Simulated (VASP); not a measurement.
The system is SrTl.

```xyz
2
Lattice="4.0320 0.0000 0.0000 0.0000 4.0320 0.0000 0.0000 0.0000 4.0320" Properties=species:S:1:pos:R:3 pbc="T T T"
Sr    3.8473    0.1226    3.8379
Tl    2.2007    1.8934    2.2101
```

The cell isn't the ideal one: all atoms moved at random, sigma 0.15 Å a component.

| Quantity | Value |
| --- | --- |
| Program | VASP 6.6.1 |
| Task | relaxation of cell and atoms |
| Functional | SCAN |
| Potentials or basis | VASP PAW PBE potentials, release 64 (Sr_sv, Tl_d) |
| Cutoff | 600 eV |
| k mesh | 5 × 5 × 5 |
| Occupations | methfessel-paxton, width 0.1 eV |
| Spin | no spin polarisation |

At the start: pressure 3.2 GPa; volume 32.77 Å³/atom.

Where does the relaxation end?

Over 17 steps the energy falls by 230.2 meV/atom and the volume is 32.57 Å³/atom (-0.6 %); space group P4/mmm (No. 123, to 0.05 Å).

Step by step:
```
step  energy change (eV)  largest force (eV/Å)  pressure (GPa)  volume (Å³)
   1              0.0000                1.7452            3.24        65.55
   2             -0.2460                0.4967           -1.15        71.92
   3             -0.2472                0.4513           -1.36        72.45
   4             -0.2921                0.4271           -0.70        69.88
   5             -0.3318                0.2866            2.36        62.51
   6             -0.3373                0.3420            1.36        64.45
   7             -0.3693                0.2422            1.04        64.56
   8             -0.4164                0.0626            0.51        64.80
   9             -0.4265                0.0719           -0.09        65.90
  10             -0.4293                0.0789           -0.60        66.99
  11             -0.4427                0.0701           -0.29        65.98
  12             -0.4580                0.0506            0.48        64.22
  13             -0.4557                0.0157            0.08        64.88
  14             -0.4591                0.0370            0.33        64.46
  15             -0.4601                0.0249           -0.15        65.41
  16             -0.4602                0.0274           -0.05        65.22
  17             -0.4603                0.0187           -0.01        65.13
```

Final structure:
```xyz
2
Lattice="3.7994 -0.0015 -0.0001 0.0008 4.5122 0.0011 0.0005 -0.0018 3.7993" Properties=species:S:1:pos:R:3 pbc="T T T"
Sr    0.0037    4.5105    0.0040
Tl    1.8974    2.2561    1.8973
```

Caveat: the PAW data sets were made with another functional, which shifts forces and pressure a little.

Time and hardware: the SCAN cell relaxation behind this (2 atoms in its input) needed 24 min (wall time) on one MPI rank of Intel Xeon 6975P-C (Granite Rapids). Command: `mpirun -np 1 vasp_std > vasp.out`. The host was shared, so the time is rough.
